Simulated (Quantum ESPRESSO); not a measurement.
# Pa (I4/mmm) in Quantum ESPRESSO: reference runs

Reference runs on Pa: the cell as given and a disturbed copy.

Program: Quantum ESPRESSO 7.5. These are calculated values, not measurements. Logs are shortened: lines on timing, memory, paths and dates and some standing lists are left out, and cuts for length are marked.

## (1) Starting point

The structure is tetragonal, space group I4/mmm (No. 139). The conventional cell has a = 3.925 Å, b = 3.925 Å, c = 3.238 Å, α = 90.00°, β = 90.00°, γ = 90.00°. Around Pa (site symmetry 4/mmm) lie 10 Pa at 3.21 to 3.24 Å.

## (2) Single point, PBE

Input file pw.in:

```
&CONTROL
  calculation = 'scf'
  prefix = 'pwscf'
  outdir = './tmp'
  pseudo_dir = './pseudo'
  tprnfor = .true.
  tstress = .true.
  disk_io = 'low'
/
&SYSTEM
  ibrav = 0
  nat = 1
  ntyp = 1
  ecutwfc = 82
  nbnd = 18
  occupations = 'smearing'
  smearing = 'fd'
  degauss = 0.00367493
/
&ELECTRONS
  conv_thr = 2d-10
  electron_maxstep = 120
  mixing_beta = 0.5
/
ATOMIC_SPECIES
Pa   231.0359 Pa.upf
CELL_PARAMETERS angstrom
  -1.9625000000    1.9625000000    1.6190000000
   1.9625000000   -1.9625000000    1.6190000000
   1.9625000000    1.9625000000   -1.6190000000
ATOMIC_POSITIONS crystal
Pa     0.0000000000    0.0000000000    0.0000000000
K_POINTS automatic
11 11 11 0 0 0
```

Input file pp_density.in:

```
&INPUTPP
  prefix = 'pwscf'
  outdir = './tmp'
  filplot = 'density.dat'
  plot_num = 0
/
&PLOT
  nfile = 1
  filepp(1) = 'density.dat'
  iflag = 3
  output_format = 6
  fileout = 'density.cube'
/
```

Input file pp_potential.in:

```
&INPUTPP
  prefix = 'pwscf'
  outdir = './tmp'
  filplot = 'potential.dat'
  plot_num = 11
/
&PLOT
  nfile = 1
  filepp(1) = 'potential.dat'
  iflag = 3
  output_format = 6
  fileout = 'potential.cube'
/
```

Input file pp_elf.in:

```
&INPUTPP
  prefix = 'pwscf'
  outdir = './tmp'
  filplot = 'elf.dat'
  plot_num = 8
/
&PLOT
  nfile = 1
  filepp(1) = 'elf.dat'
  iflag = 3
  output_format = 6
  fileout = 'elf.cube'
/
```

Potentials or basis: unnamed-code NC SR PBE actinides with PseudoDojo.

The run is started by

```
$ OMP_NUM_THREADS=1 pw.x -in pw.in > pw.out
$ OMP_NUM_THREADS=1 pp.x -in pp_density.in > pp_density.out
$ OMP_NUM_THREADS=1 pp.x -in pp_potential.in > pp_potential.out
$ OMP_NUM_THREADS=1 pp.x -in pp_elf.in > pp_elf.out
```

pw.out:

```text
[... set-up lines left out ...]
     Self-consistent Calculation

     iteration #  1     ecut=    82.00 Ry     beta= 0.50
     Davidson diagonalization with overlap
     ethr =  1.00E-02,  avg # of iterations =  2.0

     total energy              =    -386.52170541 Ry
     estimated scf accuracy    <       0.41306525 Ry

     iteration #  2     ecut=    82.00 Ry     beta= 0.50
     Davidson diagonalization with overlap
     ethr =  1.80E-03,  avg # of iterations =  2.9

     total energy              =    -386.62577800 Ry
     estimated scf accuracy    <       0.02196627 Ry

     iteration #  3     ecut=    82.00 Ry     beta= 0.50
     Davidson diagonalization with overlap
     ethr =  9.55E-05,  avg # of iterations =  4.7

     total energy              =    -386.63310730 Ry
     estimated scf accuracy    <       0.00067879 Ry

     iteration #  4     ecut=    82.00 Ry     beta= 0.50
     Davidson diagonalization with overlap
     c_bands:  1 eigenvalues not converged
     ethr =  2.95E-06,  avg # of iterations =  5.5

     total energy              =    -386.63324858 Ry
     estimated scf accuracy    <       0.00004443 Ry

     iteration #  5     ecut=    82.00 Ry     beta= 0.50
     Davidson diagonalization with overlap
     c_bands:  2 eigenvalues not converged
     c_bands:  1 eigenvalues not converged
     ethr =  1.93E-07,  avg # of iterations =  3.3

     total energy              =    -386.63325676 Ry
     estimated scf accuracy    <       0.00000216 Ry

     iteration #  6     ecut=    82.00 Ry     beta= 0.50
     Davidson diagonalization with overlap
     ethr =  9.39E-09,  avg # of iterations =  3.7

     total energy              =    -386.63325716 Ry
     estimated scf accuracy    <       0.00000010 Ry

     iteration #  7     ecut=    82.00 Ry     beta= 0.50
     Davidson diagonalization with overlap
     ethr =  4.43E-10,  avg # of iterations =  3.9

     total energy              =    -386.63325720 Ry
     estimated scf accuracy    <          3.9E-09 Ry

     iteration #  8     ecut=    82.00 Ry     beta= 0.50
     Davidson diagonalization with overlap
     ethr =  1.68E-11,  avg # of iterations =  4.1

     total energy              =    -386.63325720 Ry
     estimated scf accuracy    <          5.6E-10 Ry

     iteration #  9     ecut=    82.00 Ry     beta= 0.50
     Davidson diagonalization with overlap
     ethr =  2.44E-12,  avg # of iterations =  4.0

     End of self-consistent calculation

     Number of k-points >= 100: set verbosity='high' to print the bands.

     the Fermi energy is    24.3616 ev

!    total energy              =    -386.63325720 Ry
     estimated scf accuracy    <          8.5E-11 Ry
     smearing contrib. (-TS)   =      -0.00149415 Ry
     internal energy E=F+TS    =    -386.63176306 Ry

     The total energy is F=E-TS. E is the sum of the following terms:
     one-electron contribution =    -139.30416845 Ry
     hartree contribution      =      70.66158135 Ry
     xc contribution           =     -41.65922327 Ry
     ewald contribution        =    -276.32995269 Ry

     convergence has been achieved in   9 iterations

     Forces acting on atoms (cartesian axes, Ry/au):

     atom    1 type  1   force =     0.00000000    0.00000000    0.00000000

     Total force =     0.000000     Total SCF correction =     0.000000

     Computing stress (Cartesian axis) and pressure

          total   stress  (Ry/bohr**3)                   (kbar)     P=       -8.36
   0.00000587   0.00000000   0.00000000            0.86        0.00        0.00
   0.00000000   0.00000587   0.00000000            0.00        0.86        0.00
  -0.00000000  -0.00000000  -0.00018226           -0.00       -0.00      -26.81

=------------------------------------------------------------------------------=
   JOB DONE.
=------------------------------------------------------------------------------=
```

It took 74 s on 1 thread of AMD EPYC 7R43 (Zen 3), shared host; peak memory 0.14 GiB.

Results:

| Property | Result |
| --- | --- |
| Free energy | -5260.4134 eV |
| Pressure | -0.8 GPa |
| Band gap on the k mesh | none (metal or under the smearing width) |

Caveat: spin-orbit coupling is left out, which moves the levels of the heavy elements.

## (3) Single point, PBE (cell strained at random at fixed volume)

Input file pw.in:

```
&CONTROL
  calculation = 'scf'
  prefix = 'pwscf'
  outdir = './tmp'
  pseudo_dir = './pseudo'
  tprnfor = .true.
  tstress = .true.
  disk_io = 'nowf'
/
&SYSTEM
  ibrav = 0
  nat = 1
  ntyp = 1
  ecutwfc = 82
  nbnd = 18
  occupations = 'smearing'
  smearing = 'fd'
  degauss = 0.00367493
/
&ELECTRONS
  conv_thr = 2d-10
  electron_maxstep = 120
  mixing_beta = 0.5
/
ATOMIC_SPECIES
Pa   231.0359 Pa.upf
CELL_PARAMETERS angstrom
  -1.9488140000    1.8970040000    1.5738600000
   1.9780510000   -1.9803740000    1.7103580000
   1.9455040000    1.9770640000   -1.6749190000
ATOMIC_POSITIONS crystal
Pa    -0.0298700000   -0.0350100000   -0.0315840000
K_POINTS automatic
11 11 11 0 0 0
```

Potentials or basis: unnamed-code NC SR PBE actinides with PseudoDojo.

The run is started by

```
$ OMP_NUM_THREADS=1 pw.x -in pw.in > pw.out
```

pw.out:

```text
[... set-up lines left out ...]
     Self-consistent Calculation

     iteration #  1     ecut=    82.00 Ry     beta= 0.50
     Davidson diagonalization with overlap
     ethr =  1.00E-02,  avg # of iterations =  2.0

     total energy              =    -386.51836792 Ry
     estimated scf accuracy    <       0.41652062 Ry

     iteration #  2     ecut=    82.00 Ry     beta= 0.50
     Davidson diagonalization with overlap
     ethr =  1.81E-03,  avg # of iterations =  2.9

     total energy              =    -386.62379781 Ry
     estimated scf accuracy    <       0.02299041 Ry

     iteration #  3     ecut=    82.00 Ry     beta= 0.50
     Davidson diagonalization with overlap
     ethr =  1.00E-04,  avg # of iterations =  4.9

     total energy              =    -386.63128649 Ry
     estimated scf accuracy    <       0.00068462 Ry

     iteration #  4     ecut=    82.00 Ry     beta= 0.50
     Davidson diagonalization with overlap
     c_bands:  1 eigenvalues not converged
     c_bands:  1 eigenvalues not converged
     c_bands:  1 eigenvalues not converged
     c_bands:  1 eigenvalues not converged
     c_bands:  3 eigenvalues not converged
     c_bands:  1 eigenvalues not converged
[... 16 lines left out ...]
     c_bands:  1 eigenvalues not converged
     c_bands:  1 eigenvalues not converged
     ethr =  2.98E-06,  avg # of iterations =  6.3

     total energy              =    -386.63145418 Ry
     estimated scf accuracy    <       0.00004744 Ry

     iteration #  5     ecut=    82.00 Ry     beta= 0.50
     Davidson diagonalization with overlap
     ethr =  2.06E-07,  avg # of iterations =  3.2

     total energy              =    -386.63146505 Ry
     estimated scf accuracy    <       0.00000211 Ry

     iteration #  6     ecut=    82.00 Ry     beta= 0.50
     Davidson diagonalization with overlap
     c_bands:  1 eigenvalues not converged
     c_bands:  1 eigenvalues not converged
     ethr =  9.16E-09,  avg # of iterations =  4.0

     total energy              =    -386.63146553 Ry
     estimated scf accuracy    <       0.00000016 Ry

     iteration #  7     ecut=    82.00 Ry     beta= 0.50
     Davidson diagonalization with overlap
     ethr =  6.81E-10,  avg # of iterations =  3.4

     total energy              =    -386.63146555 Ry
     estimated scf accuracy    <          3.6E-09 Ry

     iteration #  8     ecut=    82.00 Ry     beta= 0.50
     Davidson diagonalization with overlap
     ethr =  1.58E-11,  avg # of iterations =  4.9

     total energy              =    -386.63146555 Ry
     estimated scf accuracy    <          8.5E-10 Ry

     iteration #  9     ecut=    82.00 Ry     beta= 0.50
     Davidson diagonalization with overlap
     ethr =  3.68E-12,  avg # of iterations =  3.8

     End of self-consistent calculation

     Number of k-points >= 100: set verbosity='high' to print the bands.

     the Fermi energy is    24.3553 ev

!    total energy              =    -386.63146555 Ry
     estimated scf accuracy    <          2.0E-10 Ry
     smearing contrib. (-TS)   =      -0.00144326 Ry
     internal energy E=F+TS    =    -386.63002229 Ry

     The total energy is F=E-TS. E is the sum of the following terms:
     one-electron contribution =    -139.19659809 Ry
     hartree contribution      =      70.60841492 Ry
     xc contribution           =     -41.65840612 Ry
     ewald contribution        =    -276.38343300 Ry

     convergence has been achieved in   9 iterations

     Forces acting on atoms (cartesian axes, Ry/au):

     atom    1 type  1   force =     0.00000000    0.00000000    0.00000000

     Total force =     0.000000     Total SCF correction =     0.000000

     Computing stress (Cartesian axis) and pressure

          total   stress  (Ry/bohr**3)                   (kbar)     P=       -5.82
   0.00012464  -0.00000912  -0.00009189           18.33       -1.34      -13.52
  -0.00000912   0.00005554   0.00022303           -1.34        8.17       32.81
  -0.00009189   0.00022303  -0.00029891          -13.52       32.81      -43.97

=------------------------------------------------------------------------------=
   JOB DONE.
=------------------------------------------------------------------------------=
```

It took 6 min on 1 thread of AMD EPYC 7R43 (Zen 3), shared host; peak memory 0.45 GiB.

Results:

| Item | Value |
| --- | --- |
| Free energy | -5260.3891 eV |
| Pressure | -0.6 GPa |
| Band gap on the k mesh | none (metal or under the smearing width) |

Stress tensor (GPa, compression positive):
```
 1.83 -0.13 -1.35
-0.13  0.82  3.28
-1.35  3.28 -4.40
```

Levels at points of the mesh, in eV from the Fermi level:
| k point | band 7 | band 8 | band 9 | band 10 | band 11 | band 12 | band 13 | band 14 | band 15 | band 16 |
| --- | --- | --- | --- | --- | --- | --- | --- | --- | --- | --- |
| (0.00, 0.00, 0.00) | -16.54 | -16.49 | -16.10 | -4.66 | -0.37 | -0.31 | -0.04 | 0.50 | 1.87 | 1.96 |

Caveat: spin-orbit coupling is left out, which moves the levels of the heavy elements.
